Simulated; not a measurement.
**NbN: response to strain**

NbN is deformed so: equal xy, yz and zx engineering shear strains of -2 %. What stress and forces result, by LAPW, PAW and all-electron datasets made for the crystal?

Computed with an electronic-structure code (DFT PBEsol, scalar-relativistic, unless a step's input says otherwise).

## Step 1: Starting point

It takes space group P6_3/mmc (No. 194, hexagonal). Conventional cell: a = 2.967 Å, b = 2.967 Å, c = 5.538 Å, α = 90.00°, β = 90.00°, γ = 120.00°. Nb (site symmetry -6m2) is surrounded by 6 N at 2.20 Å. N (site symmetry -3m) is surrounded by 6 Nb at 2.20 Å.

Coordinates:

```cif
data_structure
_symmetry_space_group_name_H-M 'P6_3/mmc'
_symmetry_Int_Tables_number 194
_cell_length_a 2.9670
_cell_length_b 2.9670
_cell_length_c 5.5380
_cell_angle_alpha 90.000
_cell_angle_beta 90.000
_cell_angle_gamma 120.000
_cell_volume 42.22
loop_
_atom_site_label
_atom_site_type_symbol
_atom_site_symmetry_multiplicity
_atom_site_Wyckoff_symbol
_atom_site_fract_x
_atom_site_fract_y
_atom_site_fract_z
_atom_site_occupancy
Nb1 Nb 2 c 0.33333 0.66667 0.25000 1
N1 N 2 a 0.00000 0.00000 0.00000 1
```

The file gives the conventional cell by its symmetry; the runs use the cell typed in the input.

Atoms are numbered in the order of the input: Nb1, Nb2, N3, N4.

## Step 2: After the deformation

Space group P6_3/mmc before, P-1 after.

## Step 3: All-electron LAPW

Contents of input.yaml:

```yaml
crystal:
  lattice:
    - [2.9670011375, -0.0296700114, -0.0296700114]
    - [-1.5091955524, 2.5843333638, -0.0108599779]
    - [-0.05538, -0.05538, 5.538]
  atoms:
    - { symbol: Nb, position: [0.3333333333, 0.6666666667, 0.25] }
    - { symbol: Nb, position: [0.6666666667, 0.3333333333, 0.75] }
    - { symbol: "N", position: [0.0, 0.0, 0.0] }
    - { symbol: "N", position: [0.0, 0.0, 0.5] }
kpoints:
  mp_grid: { grid: [14, 14, 7] }
  band_path:
    path:
      - [0.0, 0.0, 0.0]
      - [0.0, 0.0, 0.5]
      - [-0.5, 0.5, 0.0]
      - [0.0, 0.0, 0.0]
      - [0.0, -0.5, 0.0]
      - [-0.5, 0.0, 0.5]
      - [0.0, 0.0, 0.0]
      - [-0.5, 0.0, 0.0]
      - [0.0, -0.5, 0.5]
    npoints: 5
scf:
  occupations: { method: fermi_dirac, width: 0.05 }
hamiltonian:
  xc: pbesol
  pseudopotentials: { kind: all_electron, lapw: { basis_error: 0.0005 } }
output:
  forces: true
  stress: true
  eigenvalues: true
```

Started as:

```bash
$ dft run input.yaml --threads 1 --pin off --max-ram 6144MiB --backend cpu --events-out ev --progress --plain --runs-dir out
```

Standard output, cut to the lines that bear on the results:

```text
LAPW: plane waves up to 9.576 Å⁻¹, error target 5.0e-4 eV per atom; small_component_spin mean_spin; N in spheres of 0.985 Å, 7 of its electrons in bands, Dirac shells []; Nb in spheres of 1.177 Å, 31 of its electrons in bands, Dirac shells []
[...]
Pseudopotentials: kind: all_electron
Pseudopotential: Nb, LAPW, valence charge 31, Koelling and Harmon's equation, gaussian nucleus
Pseudopotential: N, LAPW, valence charge 7, Koelling and Harmon's equation, gaussian nucleus
Functional definition: PBEsol
[...]
Crystal: 4 atoms, lattice volume = 42.207 Å³
Basis set: ecut = 349.39375041186656 eV, 649 PW (Γ), FFT grids on a1+a2, −a1, a3, exchange–correlation at level 2
Bands: 46, of which v1, the nominal top of the filled ones, is band 38 counted from 1 (37 counted from 0)
Symmetry: 2 space group operations
Space group: P-1 (ITA 2), of the structure as read, at distance tolerance 3.5e-5 Å
k-points: 688 of 1372
[...]
SCF iter   1: F=—  HF=-210758.288342 eV  |F-HF|=—  |Δ(HF+E_count)|=         —  Δρ=1.61e-1  dr2=1.33e1  ethr=1.75e-2  ⟨swp⟩=2.0  Hψ=209517  notcnv=0
[...]
the basis was enlarged: its passes take 749.6 KiB over the memory plan, 1 of 1 planned eigensolver slots
[...]
SCF iter  10: F=-210752.265246 eV  HF=-210752.265246 eV  |F-HF|=3.64e-8  |Δ(HF+E_count)|=   5.79e-7  Δρ=1.44e-5  dr2=7.91e-8  ethr=1.86e-9  ⟨swp⟩=2.0  Hψ=96443  notcnv=0
[...]
NSCF: frozen V_eff on 41 k-points
SCF converged after 10 iterations
Free energy (F): -210752.265246 eV
[...]
E sigma→0 (E₀):  -210752.262072 eV
Entropy (-TS):   -0.006349 eV (-1.587 meV/atom)
Fermi energy:    22.106507 eV
[...]
--- Forces (eV/Å), atoms counted from 1 ---
  atom   1  Nb    -0.06391730    -0.00181890    -0.01790234
  atom   2  Nb     0.06391730     0.00181890     0.01790234
  atom   3  N      0.00000000     0.00000000     0.00000000
  atom   4  N      0.00000000     0.00000000     0.00000000
[...]
--- Stress (GPa, compression-positive) ---
       -2.847902       4.257625       4.201739
        4.257625      -2.832470       4.195617
        4.201739       4.195617      -4.178370
  P = ⅓ Tr σ = -3.2862 GPa (-32.862 kbar)
--- Band table (eV; the first three rows and the last of 688) ---
[...]
```

Wall time 9.6 min (1 thread of Arm Neoverse V1, shared host); peak memory 3.8 GiB.

Result: pressure -3.29 GPa; no gap; largest force 0.066 eV/Å.

## Step 4: PAW on the default files

Contents of input.yaml:

```yaml
crystal:
  lattice:
    - [2.9670011375, -0.0296700114, -0.0296700114]
    - [-1.5091955524, 2.5843333638, -0.0108599779]
    - [-0.05538, -0.05538, 5.538]
  atoms:
    - { symbol: Nb, position: [0.3333333333, 0.6666666667, 0.25] }
    - { symbol: Nb, position: [0.6666666667, 0.3333333333, 0.75] }
    - { symbol: "N", position: [0.0, 0.0, 0.0] }
    - { symbol: "N", position: [0.0, 0.0, 0.5] }
kpoints:
  mp_grid: { grid: [14, 14, 7] }
scf:
  occupations: { method: fermi_dirac, width: 0.05 }
hamiltonian:
  xc: pbesol
  pseudopotentials: { kind: paw }
output:
  forces: true
  stress: true
  eigenvalues: true
  efg: { contact_densities: true }
```

Started as:

```bash
$ dft run input.yaml --threads 1 --pin off --max-ram 6144MiB --backend cpu --events-out ev --progress --plain --runs-dir out
```

Standard output, cut to the lines that bear on the results:

```text
Nb: output.efg is read without spin–orbit coupling, which moves field gradients at and beside such atoms by some per cent and up to a factor of two; PAW files take it under magnetization.noncollinear and magnetization.spin_orbit
[...]
Pseudopotentials: kind: paw
Pseudopotential: Nb, paw, valence charge 13, recommended cutoff 420 eV (normal)
Pseudopotential: N, paw, valence charge 5, recommended cutoff 420 eV (normal)
Functional definition: PBEsol
[...]
Crystal: 4 atoms, lattice volume = 42.207 Å³
Basis set: ecut = 420 eV, 817 PW (Γ), exchange–correlation on 40×48×80 points (8 copies of the dense FFT grid, shifted against one another)
Bands: 22, of which v1, the nominal top of the filled ones, is band 18 counted from 1 (17 counted from 0)
Symmetry: 2 space group operations
Space group: P-1 (ITA 2), of the structure as read, at distance tolerance 3.5e-5 Å
k-points: 688 of 1372
[...]
--- Stress (GPa, compression-positive) ---
       -2.873482       4.255466       4.209201
        4.255466      -2.860713       4.203030
        4.209201       4.203030      -4.134622
  P = ⅓ Tr σ = -3.2896 GPa (-32.896 kbar)
--- PAW observables at the nuclei: V_zz in 10²¹ V/m², potentials from the cell's mean, atoms counted from 1 ---
  atom   1  Nb V_zz =    +4.793693   η = 0.5735   by run symmetry: allowed
            electrostatic potential = -6145.612950 V   contact ρ = 540027.254142 e/Å³
  atom   2  Nb V_zz =    +4.793693   η = 0.5735   by run symmetry: allowed
            electrostatic potential = -6145.612950 V   contact ρ = 540027.254142 e/Å³
  atom   3  N  V_zz =    -0.830028   η = 0.2655   by run symmetry: allowed
            electrostatic potential = -525.702283 V   contact ρ = 1404.112133 e/Å³
  atom   4  N  V_zz =    -0.905964   η = 0.5271   by run symmetry: allowed
            electrostatic potential = -525.703801 V   contact ρ = 1404.116154 e/Å³
--- Band table (eV; the first three rows and the last of 688) ---
[... band rows left out ...]
[...]
```

Run time: 32 s. Hardware: 1 thread of Arm Neoverse V1, shared host; peak memory 0.72 GiB.

Result: pressure -3.29 GPa; no gap; largest force 0.067 eV/Å; Vzz Nb1 4.79 (η = 0.57), N3 -0.83 (η = 0.27), N4 -0.91 (η = 0.53) (10²¹ V/m²).

## Step 5: Datasets made for this crystal

Changes to input.yaml since step 4:

```diff
@@ -16,3 +16,3 @@
   xc: pbesol
-  pseudopotentials: { kind: paw }
+  pseudopotentials: { kind: all_electron, datasets: crystal }
 output:
```

Started as:

```bash
$ dft run input.yaml --threads 1 --pin off --max-ram 6144MiB --backend cpu --events-out ev --progress --plain --runs-dir out
```

Standard output, cut to the lines that bear on the results:

```text
[...]
band count auto-derived: 29 (N_el = 36.0; filled up to band 18; 22 by the electrons, moments and atoms)
Nb: output.efg is read without spin–orbit coupling, which moves field gradients at and beside such atoms by some per cent and up to a factor of two; PAW files take it under magnetization.noncollinear and magnetization.spin_orbit
[...]
Pseudopotentials: kind: all_electron
Pseudopotential: Nb, paw, valence charge 13, recommended cutoff 360 eV (normal), Koelling and Harmon's equation, gaussian nucleus
Pseudopotential: N, paw, valence charge 5, recommended cutoff 360 eV (normal), Koelling and Harmon's equation, gaussian nucleus
Functional definition: PBEsol
[...]
Crystal: 4 atoms, lattice volume = 42.207 Å³
Basis set: ecut = 360 eV, 659 PW (Γ), exchange–correlation on 40×40×72 points (8 copies of the dense FFT grid, shifted against one another)
[...]
--- Stress (GPa, compression-positive) ---
       -2.846592       4.257699       4.201995
        4.257699      -2.831171       4.195827
        4.201995       4.195827      -4.176148
  P = ⅓ Tr σ = -3.2846 GPa (-32.846 kbar)
--- PAW observables at the nuclei: V_zz in 10²¹ V/m², potentials from the cell's mean, atoms counted from 1 ---
  atom   1  Nb V_zz =    +4.898521   η = 0.5799   by run symmetry: allowed
            electrostatic potential = -6143.788884 V   contact ρ = 540082.122794 e/Å³
  atom   2  Nb V_zz =    +4.898521   η = 0.5799   by run symmetry: allowed
            electrostatic potential = -6143.788884 V   contact ρ = 540082.122794 e/Å³
  atom   3  N  V_zz =    -0.823692   η = 0.2695   by run symmetry: allowed
            electrostatic potential = -524.929144 V   contact ρ = 1404.368061 e/Å³
  atom   4  N  V_zz =    -0.901202   η = 0.5279   by run symmetry: allowed
            electrostatic potential = -524.929981 V   contact ρ = 1404.372739 e/Å³
--- Band table (eV; the first three rows and the last of 688) ---
[... band rows left out ...]
[...]
```

Wall time 2.9 min (1 thread of Arm Neoverse V1, shared host); peak memory 2.5 GiB.

This run gives: pressure -3.28 GPa; no gap; largest force 0.066 eV/Å; Vzz Nb1 4.90 (η = 0.58), N3 -0.82 (η = 0.27), N4 -0.90 (η = 0.53) (10²¹ V/m²).

## Step 6: Stress and forces compared

Stress (GPa, compression positive):

| method | xx | yy | zz | yz | xz | xy |
| --- | --- | --- | --- | --- | --- | --- |
| LAPW | -2.85 | -2.83 | -4.18 | 4.20 | 4.20 | 4.26 |
| PAW | -2.87 | -2.86 | -4.13 | 4.20 | 4.21 | 4.26 |
| crystal datasets | -2.85 | -2.83 | -4.18 | 4.20 | 4.20 | 4.26 |

Forces (eV/Å):

| atom | LAPW x | LAPW y | LAPW z | PAW x | PAW y | PAW z | crystal datasets x | crystal datasets y | crystal datasets z |
| --- | --- | --- | --- | --- | --- | --- | --- | --- | --- |
| Nb1 | -0.064 | -0.002 | -0.018 | -0.064 | -0.002 | -0.018 | -0.064 | -0.002 | -0.018 |
| Nb2 | 0.064 | 0.002 | 0.018 | 0.064 | 0.002 | 0.018 | 0.064 | 0.002 | 0.018 |
| N3 | 0.000 | 0.000 | 0.000 | 0.000 | 0.000 | 0.000 | 0.000 | 0.000 | 0.000 |
| N4 | 0.000 | 0.000 | 0.000 | 0.000 | 0.000 | 0.000 | 0.000 | 0.000 | 0.000 |

| method | pressure (GPa) | largest force (eV/Å) | Vzz Nb1 (10²¹ V/m²) | Vzz N3 (10²¹ V/m²) | Vzz N4 (10²¹ V/m²) | SCF cycles, all passes |
| --- | --- | --- | --- | --- | --- | --- |
| LAPW | -3.29 | 0.066 | – | – | – | 10 |
| PAW | -3.29 | 0.067 | 4.79 | -0.83 | -0.91 | 6 |
| crystal datasets | -3.28 | 0.066 | 4.90 | -0.82 | -0.90 | 9 |

## Step 7: Summary of results

```
                                 quantity                                              value
                                 pressure  LAPW -3.29, PAW -3.29, crystal datasets -3.28 GPa
largest shear or deviatoric stress (LAPW)                                           4.26 GPa
```

The largest part of the stress beyond the pressure is 4.26 GPa in size; the atoms are carried along and not relaxed. No run of the undeformed cell stands beside it, so the pressure holds what the given cell had before the change. PAW: stress within 0.04 GPa of LAPW, forces within 1 meV/Å. Crystal datasets: stress within 0.01 GPa of LAPW, forces within 1 meV/Å.
